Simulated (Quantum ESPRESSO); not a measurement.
Runs of Quantum ESPRESSO 7.5 on AlAs. It takes space group F-43m (No. 216, cubic). The conventional cell has a = 5.661 Å, b = 5.661 Å, c = 5.661 Å, α = 90.00°, β = 90.00°, γ = 90.00°. Around As (site symmetry -43m) lie 4 Al at 2.45 Å. Around Al (site symmetry -43m) lie 4 As at 2.45 Å. 

| level | potentials or basis | k mesh | cutoff (eV) | form of the LDA | k mesh of the self-consistent run | gap on the mesh (eV) |
| --- | --- | --- | --- | --- | --- | --- |
| LDA | PseudoDojo 0.4.1 SR LDA standard | 4 × 4 × 4 | 1088 | PW92 | - | 1.32 |
| PBEsol | PseudoDojo 0.4 SR PBEsol stringent | 3 × 3 × 3 | 1415 | - | - | 1.82 |
| PBEsol | PseudoDojo 0.4 SR PBEsol stringent | 4 × 4 × 4 | 1415 | - | 8 × 8 × 8 | 1.32 |
| PBEsol | PseudoDojo 0.4.1 SR PBEsol standard | 4 × 4 × 4 | 1143 | - | - | (a) |

Alike in all rows: task single point; no spin polarisation; cell as given; smearing fixed; the mesh is coarse, so values aren't converged.

**Question.** Fill in the values left out.

**Answer.** (a) 1.29.

Caveats: all runs use coarse meshes; a mesh with odd counts misses the zone's faces, so its gaps can be larger than the crystal's (some runs); an odd mesh through Γ misses points on the zone boundary, where band edges often lie (some runs).

A k mesh can miss the band edges, and the runs leave out spin-orbit coupling on As.

The runs don't all hold the same shells in valence.

Runs at the PBE level aren't shown here.

Wall-clock times with 2 atoms in the input: PBEsol single point (3 runs), 28 to 90 s each; LDA single point, 44 s. They ran on one thread of various Arm Neoverse and Intel Xeon processors. The times give a sense of scale, and aren't a controlled comparison. The hosts were shared with other jobs, which can slow a run.
